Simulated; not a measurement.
## ScF3: the gap against volume

ScF3, Pm-3m, a = 4.030 Å. The structure is a COD entry; whether it is the stable form wasn't checked. The program: r2SCAN, PAW, 500 eV, Γ-centred 6×6×6 mesh on 4 atoms, Gaussian smearing 0.02 eV; no spin polarisation. Symmetry fixes shape and atoms, so the cell is only scaled; x = ln(V/V0) with V0 = 16.366 Å³/atom. The gap is read at the mesh points alone.

| x | gap y (eV) |
| --- | --- |
| -0.1278 | 7.682 |
| -0.0943 | 7.503 |
| -0.0619 | 7.326 |
| -0.0305 | 7.153 |
| 0.0000 | 6.983 |
| 0.0296 | 6.816 |
| 0.0583 | 6.652 |
| 0.0953 | ? |

Task: Fit a straight line to the other rows, give the volume deformation potential of the gap and its pressure coefficient, and predict the missing gap. B0 = 98.3 GPa.

Result: Means x = -0.03237, y = 7.1593; Σ(Δx)² = 0.02693, ΣΔxΔy = -0.1491; the slope is their ratio. y = 6.9801 − 5.5364 x. The slope is the deformation potential a = dE_g/d ln V = -5.54 eV, and dE_g/dP = −a/B0 = 56.3 meV/GPa. At x = 0.0953 the fit asked for gives 6.452 eV. The run gave 6.438 eV, so the fit is 0.014 eV too high, 1.1 % of the span of the series, against an rms of 0.004 eV on the fitted rows. The row lies outside the fitted range. With a term in x² added, a fit to the same known rows predicts 6.438 eV, so most of the miss is curvature that the known rows already hold.

Semilocal functionals give gaps under the measured ones; changes of the gap mostly carry over better.

Cost: 8 runs of about 0.78 core-minutes in all, on Intel Xeon Platinum 8488C (Sapphire Rapids) (shared hosts).